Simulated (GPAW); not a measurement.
Runs of GPAW 26.7.0 on SnSb (Stistaite). Symmetry: R-3m, No. 166, trigonal system. The conventional cell has a = 4.307 Å, b = 4.307 Å, c = 10.721 Å, α = 90.00°, β = 90.00°, γ = 120.00°. Sb (site symmetry -3m) has 6 Sn at 3.06 Å as nearest neighbours. Sn (site symmetry -3m) is surrounded by 6 Sb at 3.06 Å. 

| task | level | potentials or basis | spin | cell | k mesh | band path | band points | optimizer | fmax | max steps | gap on the mesh (eV) | pressure (GPa) |
| --- | --- | --- | --- | --- | --- | --- | --- | --- | --- | --- | --- | --- |
| band structure | RPBE | the program's PAW data sets (release 1.2.1) made for this functional, pw | off | as given | 8 × 8 × 8 | GLB1,BZGX,QFP1Z,LP | 60 | - | - | - | - | (b) |
| relaxation of cell and atoms | PBEsol+D3 | PAW data sets generated in the run's folder for this functional, pw | off | relaxed to 5 GPa | 5 × 5 × 5 | - | - | LBFGS | 0.02 eV/Å | 40 | none | 5.1 |
| band structure | revPBE | the program's PAW data sets (release 1.2.1) made for this functional, pw | off | as given | 8 × 8 × 8 | GLB1,BZGX,QFP1Z,LP | 100 | - | - | - | - | (a) |
| band structure | PBEsol | PAW data sets generated in the run's folder for this functional, pw | SOC, no magnetisation | as given | 5 × 5 × 5 | GLB1,BZGX,QFP1Z,LP | 100 | - | - | - | - | -1.5 |
| band structure | r2SCAN | GPAW PAW data sets (gpaw-data 1.2.1), pw | SOC, no magnetisation | as given | 6 × 6 × 6 | GLB1,BZGX,QFP1Z,LP | 60 | - | - | - | - | 0.1 |
| band structure | BLYP | PAW data sets generated in the run's folder for this functional, pw | off | as given | 8 × 8 × 8 | GLB1,BZGX,QFP1Z,LP | 60 | - | - | - | - | 5.7 |
| relaxation of cell and atoms | BLYP | PAW data sets generated in the run's folder for this functional, pw | off | relaxed | 5 × 5 × 5 | - | - | FIRE | 0.05 eV/Å | 60 | none | 0.0 |

Alike in all rows: cutoff (eV) 600; smearing fermi-dirac 0.05 eV.

**Question.** Estimate the missing entries.

**Answer.** (a) 2.5; (b) 2.9.

Caveats: spin-orbit coupling is left out, which moves the levels of the heavy elements (some runs); the real-space grid changes only in steps as the cell moves (some runs); spin-orbit coupling was added after a scalar SCF, so levels and gaps hold it while energy, forces, pressure and moments don't (some runs); this program's spin-orbit splittings come out too wide for heavy elements (some runs); pairwise dispersion overbinds metals, which lowers pressure and volume (some runs); the PAW data sets were made with another functional, which shifts forces and pressure a little (some runs).

A k mesh can miss the band edges, and rows without SOC leave out spin-orbit coupling on Sb, Sn.

A gap of «none» marks a metal or a gap under the smearing width.

Runs at the PBE level aren't shown here.

Wall-clock times with 2 atoms in the input, where recorded: PBEsol band structure, 73 s; RPBE band structure, 79 s; BLYP band structure, 80 s; revPBE band structure, 1.7 min; PBEsol+D3 cell relaxation, 1.8 min; r2SCAN band structure, 3.4 min. They ran on one thread of Arm Neoverse V1 or Arm Neoverse V2. This isn't a like-for-like benchmark. The hosts were shared with other jobs.
